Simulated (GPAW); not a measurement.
# BaC2 (I4/mmm) in GPAW: reference runs

Reference runs on BaC2: the cell as given.

All numbers are computed with GPAW 26.7.0; they aren't measurements. Logs are shortened: lines on timing, memory, paths and dates and some standing lists are left out, and cuts for length are marked. The log counts tension as positive stress, the text compression.

### Step 1. The structure

Symmetry: I4/mmm, No. 139, tetragonal system. The conventional cell has a = 4.407 Å, b = 4.407 Å, c = 7.269 Å, α = 90.00°, β = 90.00°, γ = 90.00°. Ba (site symmetry 4/mmm) is surrounded by 10 C at 3.00 to 3.18 Å. Around C (site symmetry 4mm) lie 1 C at 1.26 Å.

The cell comes from a database or a generator and needn't be the stable form of this composition.

### Step 2. Single point, PBE

File run.py:

```python
from ase import Atoms
from ase.dft.bandgap import bandgap
from ase.io import write
from ase.units import GPa
from gpaw import GPAW, PW

atoms = Atoms(['Ba', 'C', 'C'],
              cell=[[-2.203521, 2.203521, 3.634493],
                    [2.203521, -2.203521, 3.634493],
                    [2.203521, 2.203521, -3.634493]],
              scaled_positions=[[0.0, 0.0, 0.0],
                                [0.412992, 0.412992, 0.0],
                                [0.587008, 0.587008, 0.0]],
              pbc=True)

calc = GPAW(mode=PW(800),
            xc='PBE',
            kpts={'size': (9, 9, 9), 'gamma': True},
            occupations={'name': 'fermi-dirac', 'width': 0.05},
            nbands=19,
            convergence={'density': 1e-05, 'energy': 1e-05},
            maxiter=150,
            txt='gpaw.txt')
atoms.calc = calc
energy = atoms.get_potential_energy()
forces = atoms.get_forces()
stress = atoms.get_stress()
calc.write('gs.gpw')
write('result.traj', atoms)
print(f'Energy: {energy:.6f} eV')
print('Forces (eV/A):')
print(forces.round(4))
print('Stress (GPa):', (stress / GPa).round(3))
print('Fermi level:', round(calc.get_fermi_level(), 4), 'eV')
print(f'Gap: {bandgap(calc)[0]:.4f} eV, direct: {bandgap(calc, direct=True)[0]:.4f} eV')
```

Potentials or basis: GPAW PAW data sets (gpaw-data 1.2.1), pw.

The run is started by

```console
> OMP_NUM_THREADS=1 python run.py
```

gpaw.txt:

```text
__  _  _
 | _ |_)|_||  |
 |__||  | ||/\| - 26.7.0

Input parameters:
  mode=PW(ecut=800.0),
  convergence={'density': 1e-05, 'energy': 1e-05},
  kpts=MonkhorstPack(size=(9, 9, 9), gamma=True),
  maxiter=150,
  nbands=19,
  occupations=Occupations(name='fermi-dirac', width=0.05),
  xc=XC(name='PBE')

Diagonalizing LCAO Hamiltonian
Converting LCAO to pw mode

       C

       C

       Ba

Atoms  # Å, Bohr magnetons
|   | symbol |         x |         y |        z |    initial magnetic moments |
|---|--------|-----------|-----------|----------|-----------------------------|
| 0 |     Ba |  0.000000 |  0.000000 | 0.000000 | ( 0.0000,  0.0000,  0.0000) |
| 1 |      C | -0.000000 |  0.000000 | 3.002033 | ( 0.0000,  0.0000,  0.0000) |
| 2 |      C |  0.000000 | -0.000000 | 4.266953 | ( 0.0000,  0.0000,  0.0000) |

Unit cell  # Å
| periodic |         x |         y |         z |  lengths |     angles |
|----------|-----------|-----------|-----------|----------|------------|
|      yes | -2.203521 |  2.203521 |  3.634493 | 4.787541 | 125.192029 |
|      yes |  2.203521 | -2.203521 |  3.634493 | 4.787541 | 125.192029 |
|      yes |  2.203521 |  2.203521 | -3.634493 | 4.787541 |  81.220209 |

Number of symmetries: 16
Symmetry operations  # r_c * U_cc + t_c -> r_c
|    | kind |            matrix            |
|----|------|------------------------------|
|  0 |  σ   |  1, 1, 1,  0, 0,-1,  0,-1, 0 |
|  1 |  C4  |  1, 1, 1,  0, 0,-1, -1, 0, 0 |
|  2 |  E   |  1, 0, 0,  0, 1, 0,  0, 0, 1 |
|  3 |  σ   |  1, 0, 0,  0, 1, 0, -1,-1,-1 |
|  4 |  σ   |  0, 1, 0,  1, 0, 0,  0, 0, 1 |
|  5 |  C2  |  0, 1, 0,  1, 0, 0, -1,-1,-1 |
|  6 |  C2  |  0, 0, 1, -1,-1,-1,  1, 0, 0 |
|  7 |  S4  |  0, 0, 1, -1,-1,-1,  0, 1, 0 |
|  8 |  C4  |  0, 0,-1,  1, 1, 1,  0,-1, 0 |
|  9 |  σ   |  0, 0,-1,  1, 1, 1, -1, 0, 0 |
| 10 |  σ   |  0,-1, 0, -1, 0, 0,  1, 1, 1 |
| 11 |  C2  |  0,-1, 0, -1, 0, 0,  0, 0,-1 |
| 12 |  C2  | -1, 0, 0,  0,-1, 0,  1, 1, 1 |
| 13 |  i   | -1, 0, 0,  0,-1, 0,  0, 0,-1 |
| 14 |  S4  | -1,-1,-1,  0, 0, 1,  1, 0, 0 |
| 15 |  C2  | -1,-1,-1,  0, 0, 1,  0, 1, 0 |

BZ-sampling:
  Number of BZ points: 729
  Number of IBZ points: 75

  Monkhorst-Pack size: [9, 9, 9]
  Monkhorst-Pack shift: [0, 0, 0]

K-points  # in reciprocal-cell coordinates
|     |                                coordinates |     weight |
|-----|--------------------------------------------|------------|
|   0 | (  0.00000000,   0.00000000,   0.00000000) | 0.00137174 |
|   1 | (  0.11111111,  -0.11111111,   0.00000000) | 0.00548697 |
|   2 | (  0.11111111,  -0.11111111,   0.11111111) | 0.00548697 |
|   3 | (  0.11111111,   0.00000000,   0.00000000) | 0.01097394 |
|   4 | (  0.11111111,   0.11111111,  -0.11111111) | 0.00274348 |
|   5 | (  0.22222222,  -0.22222222,   0.00000000) | 0.00548697 |
|   6 | (  0.22222222,  -0.22222222,   0.11111111) | 0.01097394 |
|   7 | (  0.22222222,  -0.22222222,   0.22222222) | 0.00548697 |
|   8 | (  0.22222222,  -0.11111111,   0.00000000) | 0.02194787 |
|   9 | (  0.22222222,  -0.11111111,   0.11111111) | 0.01097394 |
| ... |                                            |            |
|  74 | (  0.44444444,   0.44444444,   0.44444444) | 0.01097394 |

Plane wave coefficients: 3676
Cutoff: 800.0 eV

Spin-components: 1 (collinear spins)
Bands:           19
Projectors:      16
Spin-degeneracy: 2
Datatype:        complex128

Parallelization:
  kpt:    1
  domain: 1
  band:   1

Density:
  Valence electrons: 18.0
  Components: 1
  Grid points: [32 32 32]
  Charge: 0.0  # |e|

Potential:
  Grid points: [32 32 32]

species:
  Ba:
    name:    Barium
    Z:       56.0
    valence: 10
    core:    46
    charge:  0.0  # [|e|]
    compensation charges:
      type: gauss
      rc: 0.37  # [Å]
      lmax: 2
    cutoffs:
      filter: 2.06  # [Å]
      core: 2.33  # [Å]
    projectors
    | kind |    occ | energy [eV] | rcut [Å] |
    |------|--------|-------------|----------|
    |   5s |  2.000 |     -33.644 |    1.164 |
    |   6s |  2.000 |      -3.229 |    1.164 |
    |   5p |  6.000 |     -18.744 |    1.164 |
    |    p |        |       0.000 |    1.164 |
    |    d |        |       0.000 |    1.164 |
    |    d |        |      27.211 |    1.164 |

    Using partial waves for Ba as LCAO basis

  C:
    name:    Carbon
    Z:       6.0
    valence: 4
    core:    2
    charge:  0.0  # [|e|]
    compensation charges:
      type: gauss
      rc: 0.20  # [Å]
      lmax: 2
    cutoffs:
      filter: 1.14  # [Å]
      core: 1.14  # [Å]
    projectors
    | kind |    occ | energy [eV] | rcut [Å] |
    |------|--------|-------------|----------|
    |   2s |  2.000 |     -13.751 |    0.635 |
    |   2p |  2.000 |      -5.284 |    0.635 |
    |    s |        |      13.461 |    0.635 |
    |    p |        |      21.927 |    0.635 |
    |    d |        |       0.000 |    0.635 |

    Using partial waves for C as LCAO basis

Reference energy: -223333.098742  # eV

eigensolver:
  PPCG
  Converge bands: occupied
  niter=2

density mixing:
  MSR1-Mixer
  Pratt-step length: 0.05
  Maximum mixing coefficient: 0.75
  Old densities: 10
  SVD Regularization: 0.005
  Good broyden scale: 1.0
  Trust region scale: 1.0
  Backstep threshold: 4.0
  History deletion threshold: 6.0
  Fourier metric: weight=20.0, sigma=0.015

occupation numbers:
  Fermi-Dirac:
    width: 0.0500  # eV

poisson solver:
  ecut: 6400.0  # eV

xc functional:
  name: PBE with 2 nearest neighbor stencil

convergence criteria:
- Maximum integral of absolute [dens]ity change: 1e-05 electrons / valence electron
- Maximum [total energy] change in last 3 cyles: 1e-05 eV / valence electron
- Maximum integral of absolute [eigenst]ate change: 4e-08 eV^2 / valence electron
maximum number of iterations: 150

SCF iterations
|iter     | |      energy | eigst |  dens |
|---------|-|-------------|-------|-------|
|iter:   1| |  -22.903711 | +0.13 |       |
|iter:   2| |  -22.283464 | -1.88 | -0.85 |
|iter:   3| |  -20.081452 | -0.93 | -0.90 |
|iter:   4| |  -20.070042 | -2.51 | -1.51 |
|iter:   5| |  -20.074810 | -3.22 | -1.84 |
|iter:   6| |  -20.074992 | -4.71 | -2.68 |
|iter:   7| |  -20.075029 | -5.56 | -3.21 |
|iter:   8| |  -20.075031c| -7.24 | -4.00 |
|iter:   9| |  -20.075031c| -8.24c| -4.65 |
|iter:  10| |  -20.075031c| -8.69c| -5.36c|

Converged in 10 steps
Energy contributions relative to reference atoms: (reference = -223333.098742)

Energy contributions:
  Kinetic:          17.978059
  Coulomb:         -17.673919
  Zero:             -0.018247
  External:          0.000000
  Xc:              -20.360923
  Entropy:          -0.000000
  Spinorbit:         0.000000
  ----------------------------
  Free energy:     -20.075031
  Extrapolated:    -20.075031

dipole moment: (-22.097904, -22.097904, -7.533479)  # |e|*Ang

Fermi level: 4.637
Eigenvalues  # (at kpt = [0.000, 0.000, 0.000])
| band index |      eig [eV] | occ [0-2] |
|------------|---------------|-----------|
|          0 |       -22.314 |     2.000 |
|          1 |        -8.320 |     2.000 |
|          2 |        -7.436 |     2.000 |
|          3 |        -7.436 |     2.000 |
|          4 |        -7.346 |     2.000 |
|          5 |         1.166 |     2.000 |
[... 9 lines left out ...]
|         15 |        12.584 |     0.000 |
|         16 |        13.208 |     0.000 |
|        ... |               |           |
|         18 |        17.595 |     0.000 |

Gap: 1.670 eV
Transition (v -> c):
  (s=0, k=56, n=8, [0.44, 0.11, -0.11]) -> (s=0, k=34, n=9, [0.44, -0.44, 0.00])
Direct/indirect transitions are different
Direct gap: 2.383 eV
Transition at: (s=0, k=34, n=8, [0.44, -0.44, 0.00])

Forces  # eV/Ang
|        x |        y |        z |
|----------|----------|----------|
|  0.00000 |  0.00000 |  0.00000 |  # Ba   0
|  0.00000 |  0.00000 |  0.05532 |  # C    1
| -0.00000 | -0.00000 | -0.05532 |  # C    2

Stress tensor  # eV/Ang^3
|        x |        y |        z |
|----------|----------|----------|
| 0.001523 | 0.000000 | 0.000000 |
| 0.000000 | 0.001523 | 0.000000 |
| 0.000000 | 0.000000 | 0.003121 |

# Writing to gs.gpw (mode='')
```

stdout:

```text
Energy: -20.075031 eV
Forces (eV/A):
[[ 0.      0.      0.    ]
 [ 0.      0.      0.0553]
 [-0.     -0.     -0.0553]]
Stress (GPa): [0.244 0.244 0.5   0.    0.    0.   ]
Fermi level: 4.6371 eV
Gap: 1.6705 eV, direct: 2.3834 eV
```

It took 69 s on 1 thread of Arm Neoverse V2, shared host; peak memory 0.31 GiB.

Results:

```
Free energy            : -20.0750 eV
Pressure               : -0.3 GPa
Largest force          : 0.055 eV/Å
Band gap on the k mesh : 1.67 eV, indirect (least direct gap 2.38 eV)
```

Forces in eV/Å, atoms in the order of the input:
```
Ba   0.000  0.000  0.000
C    0.000  0.000  0.055
C    0.000  0.000 -0.055
```

Stress tensor (GPa, compression positive):
```
-0.24  0.00  0.00
 0.00 -0.24  0.00
 0.00  0.00 -0.50
```

Caveat: spin-orbit coupling is left out, which moves the levels of the heavy elements; an odd mesh through Γ misses points on the zone boundary, where band edges often lie.
